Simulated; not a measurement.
A plane-wave DFT run (scalar-relativistic PAW potentials unless the input names others): input and command.

```yaml
crystal:
  lattice:
    - [3.7249406528, 0.0, 0.0]
    - [0.0, 3.7249406528, 0.0]
    - [0.0, 0.0, 12.47478133]
  atoms:
    - { symbol: Ge, position: [0.0, 0.0, 0.5] }
    - { symbol: Ge, position: [0.5, 0.5, 0.0] }
    - { symbol: Se, position: [0.0, 0.5, 0.8771032948] }
    - { symbol: Se, position: [0.0, 0.5, 0.3771032948] }
    - { symbol: Se, position: [0.5, 0.0, 0.6228967052] }
    - { symbol: Se, position: [0.5, 0.0, 0.1228967052] }
basis:
  ecutwfc: 420
kpoints:
  mp_grid: { grid: [10, 10, 4] }
hamiltonian:
  xc: pbe
scf:
  occupations: { method: gaussian, width: 0.01 }
  convergence: { dr2_threshold: 0.0001 }
output:
  forces: true
  eigenvalues: true
  stress: true
```

```bash
dft run input.yaml --threads 1 --pin off --max-ram 2560MiB --backend cpu --events-out ev --progress --plain --runs-dir out
```

Abridged log:
```
Warning: scf.convergence.dr2_threshold = 1e-4 eV is looser than this run's default, which is 1e-7 eV or tighter. The error in the forces grows as the threshold's square root, so leave the key out unless less accurate forces are enough
Warning: output.stress: scf.convergence.dr2_threshold = 1e-4 eV is looser than the 6e-10 eV advised for a printed stress (1e-10 eV for each atom of the cell: 6). ...
Basis set: ecut = 420 eV, 3361 PW (Γ), exchange–correlation on 50×50×180 points (8 copies of the dense FFT grid, shifted against one another)
Bands: 56, of which v1, the nominal top of the filled ones, is band 46 counted from 1 (45 counted from 0)
Symmetry: 16 space group operations
k-points: 63 of 400
SCF iter   1: F=—  HF=-30467.567951 eV  |F-HF|=—  |Δ(HF+E_count)|=         —  Δρ=1.51e-3  dr2=3.71e-3  ethr=1.77e-3  ⟨swp⟩=6.1  Hψ=13069  notcnv=0
SCF iter   2: F=—  HF=-30467.566979 eV  |F-HF|=—  |Δ(HF+E_count)|=   9.73e-4  Δρ=7.01e-4  dr2=8.35e-4  ethr=4.03e-6  ⟨swp⟩=2.0  Hψ=6167  notcnv=0  defer=200
SCF iter   3: F=—  HF=-30467.567295 eV  |F-HF|=—  |Δ(HF+E_count)|=   3.16e-4  Δρ=2.94e-4  dr2=1.27e-4  ethr=9.08e-7  ⟨swp⟩=2.0  Hψ=5396  notcnv=0  defer=74
automatic band count: iteration 3 solves 54 bands in place of 56: the levels show a gap, and the empty bands left out lie too high to hold charge; the band table lists the bands solved (type scf.n_extra_bands for more)
SCF iter   4: F=-30467.567284 eV  HF=-30467.567269 eV  |F-HF|=1.48e-5  |Δ(HF+E_count)|=   2.57e-5  Δρ=1.09e-4  dr2=2.41e-5  ethr=1.38e-7  ⟨swp⟩=2.0  Hψ=4925  notcnv=0  defer=74
SCF iter   5: F=-30467.567289 eV  HF=-30467.567287 eV  |F-HF|=2.03e-6  |Δ(HF+E_count)|=   1.81e-5  Δρ=3.48e-5  dr2=2.49e-6  ethr=2.62e-8  ⟨swp⟩=3.0  Hψ=6226  notcnv=0  defer=74
SCF iter   6: F=-30467.567290 eV  HF=-30467.567290 eV  |F-HF|=7.42e-8  |Δ(HF+E_count)|=   2.60e-6  Δρ=1.34e-5  dr2=3.04e-7  ethr=2.70e-9  ⟨swp⟩=3.2  Hψ=10506  notcnv=0
SCF 1 converged in 6 iterations: F = -30467.567290 eV  dr2 = 3.04e-7
SCF converged after 6 iterations
Free energy (F): -30467.567290 eV
Harris-Foulkes:  -30467.567290 eV  (|F-HF|=7.42e-8)
Internal energy: -30467.567290 eV  (E = F + TS)
E sigma→0 (E₀):  -30467.567290 eV
Fermi energy:    5.907229 eV
--- Forces (eV/Å), atoms counted from 1 ---
  atom   1  Ge     0.00000000     0.00000000     0.00000000
  atom   2  Ge     0.00000000     0.00000000     0.00000000
  atom   3  Se     0.00000000     0.00000000    -0.00066202
  atom   4  Se     0.00000000     0.00000000    -0.00066202
  atom   5  Se     0.00000000     0.00000000     0.00066202
  atom   6  Se     0.00000000     0.00000000     0.00066202
--- Stress (GPa, compression-positive) ---
       -0.000102       0.000000       0.000000
        0.000000      -0.000102       0.000000
        0.000000       0.000000      -0.011132
  P = ⅓ Tr σ = -0.0038 GPa (-0.038 kbar)
```

Apart from outputs, empty bands and the relaxation, which only the reference makes, the input differs from a reference run on usual settings in scf.convergence.dr2_threshold: not typed → 0.0001. The reference, at the same geometry, ended its own course with pressure 0.00 GPa, largest force 0.001 eV/Å, gap on the mesh 0.11 eV. This run converged in 6 SCF iterations with an energy at zero smearing within 0.01 meV/atom of the reference's, pressure 0.00 GPa, largest force 0.001 eV/Å, gap on the mesh 0.11 eV.

The SCF went on to a residual of 3e-07 eV, far under the typed threshold, which therefore didn't bind.

It took 55 s on 1 thread of Arm Neoverse N1 (shared host), peak memory 0.66 GiB.